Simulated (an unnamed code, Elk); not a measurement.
Lu: Kohn–Sham core eigenvalues

```
CELL_PARAMETERS angstrom
3.50990 0.00000 0.00000
-1.75495 3.03966 0.00000
0.00000 0.00000 5.56660
ATOMIC_POSITIONS crystal
Lu 0.33333 0.66667 0.25000
Lu 0.66667 0.33333 0.75000
```

Atom numbers follow the list: Lu1, Lu2.

The cell is COD entry 1538083, as deposited and not checked against the literature; nothing was relaxed.

The calculation used DFT, PBE, all-electron APW+lo, Dirac cores, scalar-relativistic bands in Elk 11.2.3 with local patches.

Settings: a Γ-centred 11×11×6 k mesh, Fermi–Dirac smearing of 0.0544 eV, R·Kmax = 8 on the mean sphere radius, lmax = 10, no spin polarisation; the unnamed code's LAPW agrees with Elk's plain run of this crystal in finding no gap (where the two part, Elk's levels and gaps are left out).

Levels are Kohn–Sham eigenvalues in eV below the Fermi level. Cores are solved by the Dirac equation on point nuclei, without Breit or QED terms; the bands are scalar-relativistic. These are initial-state values: measured binding energies are usually larger (except deep s levels of the heaviest atoms), while splittings and shifts carry over better.

Question: List the core levels of Lu1.

Answer: 1s 63160.7, 2s 10741.0, 2p1/2 10250.6, 2p3/2 9132.9, 3s 2430.6, 3p1/2 2213.9, 3p3/2 1975.50, 3d3/2 1608.23, 3d5/2 1556.19, 4s 480.18, 4p1/2 391.98, 4p3/2 337.74, 4d3/2 192.87, 4d5/2 182.96.

Question: What are the spin–orbit splittings of the core shells of Lu1?

Answer: 2p 1117.7 eV, 3p 238.4 eV, 3d 52.0 eV, 4p 54.2 eV, 4d 9.9 eV.

Shifts from these values (positive: deeper below the Fermi level) under changes of the run:

| change | Lu1 1s (eV) | Lu1 4d5/2 (eV) |
| --- | --- | --- |
| functional LDA | -55.02 | -0.32 |
| volume scaled by 0.97 | -0.07 | -0.07 |
| volume scaled by 0.9405 | -0.14 | -0.13 |
| volume scaled by 1.03 | +0.07 | +0.07 |
| functional revPBE | +1.68 | +0.04 |
| volume scaled by 1.06 | +0.14 | +0.13 |

Wall times with 2 atoms in the input: unnamed code, 50 s, on one thread of Arm Neoverse N1 or Arm Neoverse V1 (where recorded). The times give a sense of scale. Some hosts were shared, and the unnamed code was a development build.
